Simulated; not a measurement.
Set up this calculation, as the native input.

```yaml
Task: single point
Functional: PBE
Potentials_or_basis: all-electron LAPW, scalar-relativistic
Cutoff: 246 eV (chosen from the basis error)
Basis_error_allowed: 0.001 eV/atom
k_mesh: 9 × 9 × 9
Occupations: gaussian, width 0.02 eV
Spin: no spin polarisation
```

Crystal: YN.

```
Y N
1.0
     0.00000    2.43850    2.43850
     2.43850    0.00000    2.43850
     2.43850    2.43850    0.00000
Y N
1 1
Direct
  0.00000 0.00000 0.00000
  0.50000 0.50000 0.50000
```

The input as run:

input.yaml

```yaml
crystal:
  lattice:
    - [0.0, 2.4385, 2.4385]
    - [2.4385, 0.0, 2.4385]
    - [2.4385, 2.4385, 0.0]
  atoms:
    - { symbol: "Y", position: [0.0, 0.0, 0.0] }
    - { symbol: "N", position: [0.5, 0.5, 0.5] }
kpoints:
  mp_grid: { grid: [9, 9, 9] }
scf:
  occupations: { method: gaussian, width: 0.02 }
hamiltonian:
  xc: pbe
  pseudopotentials: { kind: all_electron, lapw: { basis_error: 0.001 } }
output:
  forces: true
  stress: true
  eigenvalues: true
```

Potentials or basis: all-electron LAPW, scalar-relativistic.

The run is started by

```sh
$ dft run input.yaml --threads 1 --pin off --max-ram 3072MiB --backend cpu --events-out ev --progress --plain --runs-dir out
```

Results of the run:

| Property | Result |
| --- | --- |
| Pressure | 3.0 GPa |
| Band gap on the k mesh | 0.24 eV, indirect (least direct gap 0.64 eV) |

Caveat: an odd mesh through Γ misses points on the zone boundary, where band edges often lie.

Run time: 4.6 s on 1 thread of Arm Neoverse V2, with other jobs on the host, peak memory 0.26 GiB.
